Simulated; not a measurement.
# Clamped-ion strain scan in GeS

All numbers below come from DFT PBEsol, scalar-relativistic, plane waves, PAW. The runs took a 420 eV cutoff, a Γ-centred 10×10×10 mesh and Gaussian smearing (0.03 eV). No spin polarisation. Energies are free energies at this smearing, counted from the undisturbed cell; pressure is positive in compression.

The starting cell (relaxed at this level; this form isn't the usual structure):

```yaml
crystal:
  lattice:
    - [1.90590, -5.27562, 0.00000]
    - [1.90590, 5.27562, 0.00000]
    - [0.00000, 0.00000, 3.79550]
  atoms:
    - { symbol: Ge, position: [0.86944, 0.13056, 0.25000] }
    - { symbol: Ge, position: [0.13056, 0.86944, 0.75000] }
    - { symbol: S, position: [0.64408, 0.35592, 0.25000] }
    - { symbol: S, position: [0.35592, 0.64408, 0.75000] }
```

The cell holds layers, chains or molecules and no dispersion correction was added, so their binding is poorly described.

The cell is strained by ε times the Voigt pattern (1, -1, 0, 0, 0, 0) (xx, yy, zz, yz, xz, xy; engineering shear) with fractional coordinates fixed.

```csv
ε,ΔE (meV/atom),"stress summed along the pattern (GPa, tension positive)",pressure (GPa),gap on the mesh (eV)
-0.1000,?,-18.63,?,0.00
-0.0500,34.3,-10.89,0.6,0.00
0.0000,0.0,-0.01,0.0,0.19
0.0250,10.4,7.09,0.4,0.55
0.0750,100.8,22.86,3.1,0.60
0.1000,185.1,31.26,5.5,0.45
```

Where the gap reads zero the k-mesh, chosen for the insulator, is on the coarse side.

Give the withheld values.

ΔE (meV/atom) at ε = -0.1000: 122.0; pressure (GPa) at ε = -0.1000: 2.6.

Run times: 6 of the runs behind this (PBEsol single point; inputs of 4 atoms) needed 12 to 23 s of wall time each (median 18 s), on 1 to 2 threads of Arm Neoverse V2 or Intel Xeon Platinum 8259CL (Skylake/Cascade Lake). Launch command of the longest: `dft run input.yaml --threads 1 --pin off --max-ram 2560MiB --backend cpu --events-out ev --progress --plain --runs-dir out`. The hosts were shared, so the times are rough. The program was a development build.
